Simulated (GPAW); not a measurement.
The system is NbAgO3.

```
CELL_PARAMETERS angstrom
4.02399 0.00000 0.00000
0.00000 4.02399 0.00000
0.00000 0.00000 4.02399
ATOMIC_POSITIONS crystal
Ag 0.50000 0.50000 0.50000
Nb 0.00000 0.00000 0.00000
O 0.00000 0.00000 0.50000
O 0.00000 0.50000 0.00000
O 0.50000 0.00000 0.00000
```

The cell comes from a database or a generator and needn't be the stable form of this composition.

Base run:

- Program: GPAW 26.7.0
- Functional: PBEsol
- Potentials or basis: PAW data sets generated in the run's folder for this functional
- Cutoff: 800 eV
- Basis: pw
- k mesh: 5 × 5 × 5
- Occupations: fermi-dirac, width 0.05 eV
- Spin: no spin polarisation

Its results: band gap on the k mesh 1.44 eV, indirect (least direct gap 1.57 eV); pressure -11.3 GPa.

Question: The run is repeated on the same cell with these changes: functional from PBEsol to LDA; potentials or basis from PAW data sets generated in the run's folder for this functional to the program's PAW data sets (release 1.2.1) made for this functional. What comes out?

Answer: Band gap on the k mesh 1.43 eV, indirect (least direct gap 1.57 eV); pressure -16.9 GPa.

Caveats: the mesh misses the band edges, which the band path finds closer together.

Wall time of the runs with 5 atoms in the input: PBEsol band structure, 5.4 min; LDA band structure, 6.3 min. They ran on one thread of Intel Xeon at 2.5 GHz (Skylake/Cascade Lake). This isn't a like-for-like benchmark. The hosts were shared with other jobs, which can slow a run.
